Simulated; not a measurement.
Input and command of a calculation (plane waves; scalar-relativistic PAW potentials unless the input names others):

```yaml
crystal:
  lattice:
    - [5.5616448824, 0.0, 0.0]
    - [0.0, 5.5616448824, 0.0]
    - [0.0, 0.0, 5.5616448824]
  atoms:
    - { symbol: Cs, position: [0.0, 0.0, 0.0] }
    - { symbol: Hg, position: [0.5, 0.5, 0.5] }
    - { symbol: Br, position: [0.0, 0.5, 0.5] }
    - { symbol: Br, position: [0.5, 0.0, 0.5] }
    - { symbol: Br, position: [0.5, 0.5, 0.0] }
basis:
  ecutwfc: 420
  xc_grid: 2
  ecutrho_ratio: 6
kpoints:
  mp_grid: { grid: [6, 6, 6] }
hamiltonian:
  xc: pbe
scf:
  occupations: { method: gaussian, width: 0.1 }
output:
  forces: true
  eigenvalues: true
  stress: true
```

```bash
dft run input.yaml --threads 1 --pin off --max-ram 2560MiB --backend cpu --events-out ev --progress --plain --runs-dir out
```

Abridged log:
```
Basis set: ecut = 420 eV, 3407 PW (Γ), exchange–correlation on 96×96×96 points (8 copies of the dense FFT grid, shifted against one another)
Bands: 30, of which v1, the nominal top of the filled ones, is band 25 counted from 1 (24 counted from 0)
Symmetry: 48 space group operations
k-points: 20 of 216
SCF iter   1: F=—  HF=-27838.709325 eV  |F-HF|=—  |Δ(HF+E_count)|=         —  Δρ=6.30e-4  dr2=5.56e-4  ethr=1.77e-3  ⟨swp⟩=8.3  Hψ=3005  notcnv=0
SCF iter   2: F=—  HF=-27838.712246 eV  |F-HF|=—  |Δ(HF+E_count)|=   2.92e-3  Δρ=3.08e-4  dr2=1.54e-4  ethr=1.11e-6  ⟨swp⟩=3.2  Hψ=1640  notcnv=0
SCF iter   3: F=—  HF=-27838.712293 eV  |F-HF|=—  |Δ(HF+E_count)|=   4.71e-5  Δρ=1.83e-4  dr2=5.06e-5  ethr=3.08e-7  ⟨swp⟩=2.1  Hψ=858  notcnv=0
SCF iter   4: F=—  HF=-27838.712338 eV  |F-HF|=—  |Δ(HF+E_count)|=   4.48e-5  Δρ=2.13e-5  dr2=6.62e-7  ethr=1.01e-7  ⟨swp⟩=2.1  Hψ=943  notcnv=0
SCF iter   5: F=-27838.712338 eV  HF=-27838.712338 eV  |F-HF|=5.90e-9  |Δ(HF+E_count)|=   9.17e-7  Δρ=6.26e-6  dr2=5.18e-8  ethr=1.32e-9  ⟨swp⟩=2.0  Hψ=989  notcnv=0
SCF iter   6: F=-27838.712338 eV  HF=-27838.712338 eV  |F-HF|=5.88e-9  |Δ(HF+E_count)|=   8.45e-9  Δρ=1.51e-6  dr2=4.87e-9  ethr=1.04e-10  ⟨swp⟩=7.3  Hψ=2829  notcnv=0
SCF 1 converged in 6 iterations: F = -27838.712338 eV  dr2 = 4.87e-9
SCF converged after 6 iterations
Free energy (F): -27838.712338 eV
Harris-Foulkes:  -27838.712338 eV  (|F-HF|=5.88e-9)
Internal energy: -27838.707951 eV  (E = F + TS)
E sigma→0 (E₀):  -27838.710145 eV
Entropy (-TS):   -0.004387 eV (-0.877 meV/atom)
Fermi energy:    4.337545 eV
--- Forces (eV/Å), atoms counted from 1 ---
  atom   1  Cs     0.00000000     0.00000000     0.00000000
  atom   2  Hg     0.00000000     0.00000000     0.00000000
  atom   3  Br     0.00000000     0.00000000     0.00000000
  atom   4  Br     0.00000000     0.00000000     0.00000000
  atom   5  Br     0.00000000     0.00000000     0.00000000
--- Stress (GPa, compression-positive) ---
        1.636737       0.000000       0.000000
        0.000000       1.636737       0.000000
        0.000000       0.000000       1.636737
  P = ⅓ Tr σ = 1.6367 GPa (16.367 kbar)
```

Apart from outputs and empty bands, the input differs from a reference run on usual settings in basis.xc_grid: not typed → 2; basis.ecutrho_ratio: not typed → 6. The reference, at the same geometry (not necessarily relaxed), gave pressure 1.64 GPa, largest force 0.000 eV/Å, no gap on the mesh. This run converged in 6 SCF iterations (reference: 6) with an energy at zero smearing within 0.01 meV/atom of the reference's, pressure 1.64 GPa, largest force 0.000 eV/Å, no gap on the mesh.

It took 3.5 s on 1 thread of INTEL(R) XEON(R) PLATINUM 8581C CPU @ 2.30GHz (Emerald Rapids) (shared host), peak memory 0.55 GiB.